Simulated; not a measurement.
SrCo2As2:

```
CELL_PARAMETERS angstrom
-1.99076 1.99076 5.72436
1.99076 -1.99076 5.72436
1.99076 1.99076 -5.72436
ATOMIC_POSITIONS crystal
Sr 0.00000 0.00000 0.00000
As 0.64865 0.64865 0.00000
As 0.35135 0.35135 0.00000
Co 0.25000 0.75000 0.50000
Co 0.75000 0.25000 0.50000
```

The cell is a database's computed one.

| Item | Value |
| --- | --- |
| Program | unnamed code |
| Task | relaxation of cell and atoms |
| Functional | PBEsol |
| Dispersion | D4 |
| Potentials or basis | built-in PAW |
| Cutoff | 420 eV (not typed: the program's choice for these potentials) |
| k mesh | 9 × 9 × 9 |
| Occupations | fermi-dirac, width 0.05 eV |
| Spin | collinear spin, ferromagnetic start |
| Starting moments | [0.0, 0.0, 0.0, 2.0, 2.0] μB |

At the start: volume 18.15 Å³/atom.

Question: Where does the relaxation end?

Answer: It ends after 8 steps and the volume is 17.01 Å³/atom (-6.3 %); space group I4/mmm (No. 139, to 0.05 Å); moment 0.86 μB per cell.

The path:
```
step  energy change (eV)  largest force (eV/Å)  volume (Å³)
   1              0.0000                0.2794        90.75
   2             -0.0940                0.2601        83.35
   3             -0.1055                0.0187        85.09
   4             -0.1063                0.0090        84.93
   5             -0.1071                0.0246        84.86
   6             -0.1071                0.0551        85.10
   7             -0.1073                0.0001        85.03
   8             -0.1058                0.0002        85.03
```

Final structure:
```cif
data_structure
_symmetry_space_group_name_H-M 'P 1'
_symmetry_Int_Tables_number 1
_cell_length_a 6.2700
_cell_length_b 6.2700
_cell_length_c 6.2700
_cell_angle_alpha 143.915
_cell_angle_beta 143.915
_cell_angle_gamma 51.955
_cell_volume 85.03
loop_
_atom_site_label
_atom_site_type_symbol
_atom_site_fract_x
_atom_site_fract_y
_atom_site_fract_z
_atom_site_occupancy
Sr1 Sr 0.00000 0.00000 0.00000 1
As1 As 0.64232 0.64232 0.00000 1
As2 As 0.35768 0.35768 0.00000 1
Co1 Co 0.25000 0.75000 0.50000 1
Co2 Co 0.75000 0.25000 0.50000 1
```

Caveat: the plane-wave basis is chosen anew once the cell has moved, so the energies of steps on either side of that aren't comparable; pairwise dispersion overbinds metals, which lowers pressure and volume; the PAW data sets come from PBE, with cores solved anew for the run's functional, which leaves a small shift of forces and pressure.

The PBEsol+D4 cell relaxation behind this (5 atoms in its input) took 2.8 min of wall time on 2 threads of Intel Xeon Platinum 8175M (Skylake/Cascade Lake), with a peak memory of 0.83 GiB. Launch command: `dft run input.yaml --threads 2 --pin off --max-ram 5632MiB --backend cpu --events-out ev --progress --plain --runs-dir out`. The host was shared with other jobs. The program was a development build.
